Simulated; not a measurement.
HgS:

```
CELL_PARAMETERS angstrom
0.00000 2.79076 2.79076
2.79076 0.00000 2.79076
2.79076 2.79076 0.00000
ATOMIC_POSITIONS crystal
Hg 0.00000 0.00000 0.00000
S 0.50000 0.50000 0.50000
```

Measurements of this composition are mostly on another form, of space group No. 152.

```yaml
Program: an electronic-structure code
Task: relaxation of cell and atoms
Functional: RPBE
Dispersion: D4
Potentials_or_basis: all-electron LAPW, scalar-relativistic
Basis_error_allowed: 0.001 eV/atom
k_mesh: 8 × 8 × 8
Occupations: fermi-dirac, width 0.05 eV
Spin: no spin polarisation
```

At the start: volume 21.74 Å³/atom.

**Question.** Where does the relaxation end?

**Answer.** Over 5 steps the energy falls by 16.2 meV/atom and the volume is 20.50 Å³/atom (-5.7 %); space group Fm-3m (No. 225, to 0.05 Å).

Step by step:
```csv
step,energy change (eV),largest force (eV/Å),volume (Å³)
1,0.0000,0.0000,43.47
2,-0.0170,0.0000,39.42
3,-0.0322,0.0000,41.17
4,-0.0325,0.0000,40.99
5,-0.0325,0.0000,40.99
```

Final structure:
```yaml
crystal:
  lattice:
    - [0.00000, 2.73665, 2.73665]
    - [2.73665, 0.00000, 2.73665]
    - [2.73665, 2.73665, 0.00000]
  atoms:
    - { symbol: Hg, position: [0.00000, 0.00000, 0.00000] }
    - { symbol: S, position: [0.50000, 0.50000, 0.50000] }
```

The RPBE+D4 cell relaxation behind this (2 atoms in its input) took 17 s (wall time) on one thread of Arm Neoverse V2, with a peak memory of 0.3 GiB. Launch command: `dft run input.yaml --threads 1 --pin off --max-ram 3072MiB --backend cpu --events-out ev --progress --plain --runs-dir out`. The host was shared, and the program was a development build.
